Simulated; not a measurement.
# BaSrO₂: energy over the lattice constants a and c, part 3 of 4

Aim: map the energy of BaSrO2 (R-3m, No. 166; 4 atoms in the cell) over two coordinates, and find its wells, ridges and stiffness.

DFT PBEsol, scalar-relativistic, plane waves, PAW. The steps go on from the part before.

### Step 4. Reference run

Contents of input.yaml:

```yaml
crystal:
  lattice:
    - [1.8725021955, 1.0810896466, 6.1511105544]
    - [-1.8725021955, 1.0810896466, 6.1511105544]
    - [0.0, -2.1621792932, 6.1511105544]
  atoms:
    - { symbol: Ba, position: [0.0, 0.0, 0.0] }
    - { symbol: Sr, position: [0.5, 0.5, 0.5] }
    - { symbol: O, position: [0.7549841355, 0.7549841355, 0.7549841355] }
    - { symbol: O, position: [0.2450158645, 0.2450158645, 0.2450158645] }
basis:
  ecutwfc: 520.0
kpoints:
  mp_grid: { grid: [9, 9, 9] }
hamiltonian:
  xc: pbesol
scf:
  occupations: { method: gaussian, width: 0.05 }
output:
  forces: true
  stress: true
  eigenvalues: true
```

On the command line:

```sh
dft run input.yaml --threads 1 --pin off --max-ram 2048MiB --backend cpu --events-out ev --progress --plain --runs-dir out
```

Standard output (excerpt; [...] marks lines left out):

```text
[...]
SCF converged after 6 iterations
Free energy (F): -10482.137375 eV
[...]
E sigma→0 (E₀):  -10482.137375 eV
Fermi energy:    9.528636 eV
[...]
--- Forces (eV/Å), atoms counted from 1 ---
  atom   1  Ba     0.00000000     0.00000000    -0.00000000
  atom   2  Sr     0.00000000     0.00000000    -0.00000000
  atom   3  O      0.00000000     0.00000000     0.00417650
  atom   4  O     -0.00000000    -0.00000000    -0.00417650
[...]
--- Stress (GPa, compression-positive) ---
       -0.016023       0.000000       0.000000
        0.000000      -0.016023       0.000000
        0.000000       0.000000       0.028811
  P = ⅓ Tr σ = -0.0011 GPa (-0.011 kbar)
--- Band table (eV; the first three rows and the last of 85) ---
  k-point 0: bands = ["-23.9863", "-16.9836", "-7.8397", "-6.5685", "-5.8018", "-5.8018", "-5.1622", "-1.5286", "-1.4448", "-1.4448", "6.2731", "7.0332", "7.0332", "8.1265", "8.1265", "8.1524", "12.1157", "13.2786", "13.7802", "13.7802"]
[...]
```

Run time: 11 s. Hardware: 1 thread of Arm Neoverse V1, shared host; peak memory 0.44 GiB.

### Step 5. The grid

The energy is mapped over the lattice constants a and c of the conventional cell.

The axes are (1) lattice constant a (and b): 5 values from 3.633 to 3.857 Å; (2) lattice constant c: 5 values from 16.98 to 19.93 Å.

Nothing else is relaxed (fractional coordinates fixed). Energies count from the relaxed crystal. Points are written as (first, second).

Of the runs on the grid, 8 are shown in the steps below; the others differ only in the two coordinates.

### Step 6. Point (3.633 Å, 18.45 Å)

Changes to input.yaml since step 4:

```diff
@@ -2,5 +2,5 @@
   lattice:
-    - [1.8725021955, 1.0810896466, 6.1511105544]
-    - [-1.8725021955, 1.0810896466, 6.1511105544]
-    - [0.0, -2.1621792932, 6.1511105544]
+    - [1.81635, 1.0486701614, 6.1511105544]
+    - [-1.81635, 1.0486701614, 6.1511105544]
+    - [0.0, -2.0973403229, 6.1511105544]
   atoms:
@@ -22 +22,5 @@
   eigenvalues: true
+  write_density: true
+  write_potential: true
+  elf: true
+  volumetric_format: npy
```

On the command line:

```sh
dft run input.yaml --threads 1 --pin off --max-ram 2048MiB --backend cpu --events-out ev --progress --plain --runs-dir out
```

Standard output:

```text
Warning: RAYON_NUM_THREADS=1 ignored (pool sized by the plan → 1); use --threads N
basis.fft_grid_basis auto: the FFT boxes are laid along the combinations [[1, -1, 0], [0, 1, 0], [0, -1, 1]] of the cell's own vectors, 3.633, 6.499 and 3.633 Å long. The dense box has 30×50×30 points. Along the cell's own vectors, as sized, it would have 50×50×50, 2.78 times as many. Of the 12 symmetry operations that the crystal satisfies within crystal.symmetry.tolerance (time reversal apart; of a slab, those that keep its plane) the dense box along the cell's own vectors carries 12, and the one as laid loses 8 of those. basis.fft_grid_basis: typed keeps the cell's own vectors: state it where this run's energies or levels are differenced outside the engine with another run's, or held beside a run that keeps those vectors. Those combinations have planes normal to reciprocal vector 3, as the cell's own vectors have. Each planar average written beside output.write_density, output.write_potential has a row for each plane of the box: 30. The volumetric files lie along those combinations, not along the cell's own vectors: a cube or XSF file states them, and fields.json those of NumPy files.
[... 8 set-up lines as earlier in the session ...]
Crystal: 4 atoms, lattice volume = 70.298 Å³
Basis set: ecut = 520 eV, 1901 PW (Γ), FFT grids on a1−a2, a2, −a2+a3, exchange–correlation on 60×100×60 points (8 copies of the dense FFT grid, shifted against one another)
Bands: 20, of which v1, the nominal top of the filled ones, is band 16 counted from 1 (15 counted from 0)
[... 1 set-up line as earlier in the session ...]
Space group: R-3m (ITA 166), of the structure as read, at distance tolerance 4.1e-5 Å
k-points: 85 of 729
[... 13 set-up lines as earlier in the session ...]
SCF iter   1: F=—  HF=-10482.079425 eV  |F-HF|=—  |Δ(HF+E_count)|=         —  Δρ=1.40e-2  dr2=1.32e-1  ethr=1.77e-3  ⟨swp⟩=7.8  Hψ=11137  notcnv=0
preconditioner: auto → none  [insulator: Δε(μ)=2.199 eV  Ē_g=13.374 eV  σ=0.050 eV  W_gap=1.00  n_scr=16 (ndim 8)  ℏωp=23.4 eV  f_vac=0.000  D(μ)=0.00/eV (n_scr^D=0)  ε∞_Penn≈4.1]
SCF iter   2: F=—  HF=-10482.050632 eV  |F-HF|=—  |Δ(HF+E_count)|=   2.88e-2  Δρ=1.91e-3  dr2=1.00e-3  ethr=4.14e-4  ⟨swp⟩=2.6  Hψ=3292  notcnv=0
SCF iter   3: F=—  HF=-10482.050456 eV  |F-HF|=—  |Δ(HF+E_count)|=   1.76e-4  Δρ=7.02e-4  dr2=2.28e-4  ethr=3.13e-6  ⟨swp⟩=2.0  Hψ=2886  notcnv=0
SCF iter   4: F=—  HF=-10482.050469 eV  |F-HF|=—  |Δ(HF+E_count)|=   1.21e-5  Δρ=2.52e-4  dr2=3.95e-5  ethr=7.14e-7  ⟨swp⟩=2.1  Hψ=2213  notcnv=0
SCF iter   5: F=—  HF=-10482.050464 eV  |F-HF|=—  |Δ(HF+E_count)|=   4.98e-6  Δρ=7.68e-5  dr2=1.34e-6  ethr=1.24e-7  ⟨swp⟩=2.0  Hψ=2192  notcnv=0
SCF iter   6: F=-10482.050464 eV  HF=-10482.050464 eV  |F-HF|=8.10e-9  |Δ(HF+E_count)|=   2.99e-7  Δρ=6.17e-6  dr2=2.66e-8  ethr=3.13e-10  ⟨swp⟩=12.1  Hψ=15395  notcnv=0
SCF 1 converged in 6 iterations: F = -10482.050464 eV  dr2 = 2.66e-8
SCF converged after 6 iterations
Free energy (F): -10482.050464 eV
Harris-Foulkes:  -10482.050464 eV  (|F-HF|=8.10e-9)
Internal energy: -10482.050464 eV  (E = F + TS)
E sigma→0 (E₀):  -10482.050464 eV
Fermi energy:    10.263268 eV
--- Per-component energies (eV) ---
  E_band       = -41.806936
  E_kinetic    = 771.077935
  E_local      = -1363.197831  (includes V_loc(G=0)·N_el)
  E_nonlocal   = 359.514232
  E_hartree    = 415.741411
  E_xc         = -489.582545
  E_vxc        = -491.187512  (∫ρ·V_xc dr)
  E_paw        = -8089.343574  (= ΣΔE_a)
  E_vpaw       = -149.503485  (= ΣTr[D̂ρ^β])
  E_aug_tail   = 0.001503  (compensation charges beyond the density's cutoff)
  E_ewald      = -2086.617952
  E_core_change = 0.356356  (= ΣΔE_core)
  E_smearing   = -0.000000  (= −TS)
  E_closure    = 0.000000  (closes the sum)
  Σ components = -10482.050464   (vs F -10482.050464, Δ=0.00e0)
--- Forces (eV/Å), atoms counted from 1 ---
  atom   1  Ba    -0.00000000     0.00000000    -0.00000000
  atom   2  Sr     0.00000000     0.00000000     0.00000000
  atom   3  O      0.00000000    -0.00000000     0.09397352
  atom   4  O      0.00000000     0.00000000    -0.09397352
  max |Σ_I F_I| component: 1.39e-17 eV/Å
--- Stress (GPa, compression-positive) ---
        6.630963       0.000000       0.000000
        0.000000       6.630963       0.000000
        0.000000       0.000000       4.199454
  P = ⅓ Tr σ = 5.8205 GPa (58.205 kbar)
--- Band table (eV; the first three rows and the last of 85) ---
  k-point 0: bands = ["-23.0152", "-16.1907", "-7.3265", "-5.8949", "-4.7797", "-4.7797", "-4.1392", "-0.5556", "-0.4344", "-0.4344", "6.9207", "7.7163", "7.7163", "8.8421", "8.8503", "8.8503", "13.2365", "13.9641", "14.7202", "14.7202"]
  k-point 1: bands = ["-23.0040", "-16.1495", "-7.2404", "-6.1077", "-4.8036", "-4.6910", "-4.2017", "-0.6748", "-0.5956", "-0.5046", "7.1539", "7.7923", "7.9469", "8.4103", "8.7615", "8.7907", "13.7021", "14.0805", "14.4102", "15.0639"]
  k-point 2: bands = ["-22.9756", "-16.0421", "-7.0288", "-6.4817", "-4.8635", "-4.6867", "-4.3311", "-1.1081", "-0.7613", "-0.6750", "7.3973", "7.8201", "7.9638", "8.5007", "8.6214", "8.6563", "13.3220", "14.7857", "14.8748", "15.2386"]
  k-point 84: bands = ["-23.0034", "-16.1559", "-6.8303", "-6.5905", "-4.8040", "-4.7441", "-4.0802", "-0.6685", "-0.5888", "-0.5042", "7.3566", "7.7632", "7.9932", "8.3938", "8.5204", "8.6250", "13.4867", "14.0221", "15.3557", "15.5533"]
```

Wall time 13 s (1 thread of Arm Neoverse V1, shared host); peak memory 0.42 GiB.

Axes a, b and c in the maps are those of this run's conventional cell (a, b, c = 3.633, 3.633, 18.453 Å).

Density in a lattice plane of the grid's cell (edges 3.63 and 18.45 Å, at 0.000 of the third edge), which holds Ba and Sr and O.

Ten even steps from ' ' (0.03 e/Å³) to '@' (7.33 e/Å³):
```
..          
            
            
            
@@::      ::
            
            
            
..          
..--      --
..          
            
            
            
@@::      ::
            
            
            
..          
  ..      ..
```
Columns run along the first of these edges and rows up along the second, over one cell in 6 and 20 even steps from the bottom left corner. Atoms in the plane (fractional): Ba at (0.00, 0.00), Sr at (1.00, 0.50), O at (1.00, 0.75), O at (1.00, 0.25).

ELF in the same plane.

Values, 12 rows by 6 columns:
```
0.11 0.06 0.33 0.59 0.33 0.06
0.21 0.05 0.23 0.59 0.24 0.05
0.28 0.83 0.33 0.03 0.33 0.82
0.06 0.07 0.63 0.82 0.64 0.07
0.03 0.05 0.33 0.48 0.33 0.05
0.00 0.84 0.24 0.03 0.24 0.84
0.03 0.05 0.33 0.48 0.33 0.05
0.06 0.07 0.64 0.82 0.63 0.07
0.28 0.82 0.33 0.03 0.33 0.83
0.21 0.05 0.24 0.59 0.23 0.05
0.11 0.06 0.33 0.59 0.33 0.06
0.04 0.72 0.63 0.03 0.63 0.72
```
Columns run along the first of these edges and rows up along the second, over one cell in 6 and 12 even steps from the bottom left corner. Atoms in the plane (fractional): Ba at (0.00, 0.00), Sr at (1.00, 0.50), O at (1.00, 0.75), O at (1.00, 0.25).

Both are smooth fields of the valence electrons: close to the nuclei they are not physical.

The highest ELF values outside the cores: 0.83 in the shell around O, 0.6 Å from O.

That is 22 meV/atom from the zero.

### Step 7. Grid point (3.857 Å, 18.45 Å)

Changes to input.yaml since step 6:

```diff
@@ -2,5 +2,5 @@
   lattice:
-    - [1.81635, 1.0486701614, 6.1511105544]
-    - [-1.81635, 1.0486701614, 6.1511105544]
-    - [0.0, -2.0973403229, 6.1511105544]
+    - [1.9287, 1.1135354642, 6.1511105544]
+    - [-1.9287, 1.1135354642, 6.1511105544]
+    - [0.0, -2.2270709284, 6.1511105544]
   atoms:
@@ -22,5 +22 @@
   eigenvalues: true
-  write_density: true
-  write_potential: true
-  elf: true
-  volumetric_format: npy
```

On the command line:

```sh
dft run input.yaml --threads 1 --pin off --max-ram 2048MiB --backend cpu --events-out ev --progress --plain --runs-dir out
```

Standard output (excerpt; [...] marks lines left out):

```text
Warning: RAYON_NUM_THREADS=1 ignored (pool sized by the plan → 1); use --threads N
[...]
[... 5 set-up lines as earlier in the session ...]
[...]
Crystal: 4 atoms, lattice volume = 79.264 Å³
[...]
--- Stress (GPa, compression-positive) ---
       -5.185787       0.000000       0.000000
        0.000000      -5.185787      -0.000000
        0.000000      -0.000000      -2.787234
  P = ⅓ Tr σ = -4.3863 GPa (-43.863 kbar)
--- Band table (eV; the first three rows and the last of 85) ---
  k-point 0: bands = ["-24.9078", "-17.7530", "-8.3403", "-7.1697", "-6.7543", "-6.7543", "-6.0983", "-2.4390", "-2.3736", "-2.3736", "5.7085", "6.4223", "6.4223", "7.4750", "7.4750", "7.5415", "11.0645", "12.6581", "12.8983", "12.8983"]
[...]
```

Run time: 12 s. Hardware: 1 thread of Arm Neoverse V1, shared host; peak memory 0.45 GiB.

Energy on the map's scale: 19 meV/atom.

(Part 3 of 4 ends here.)
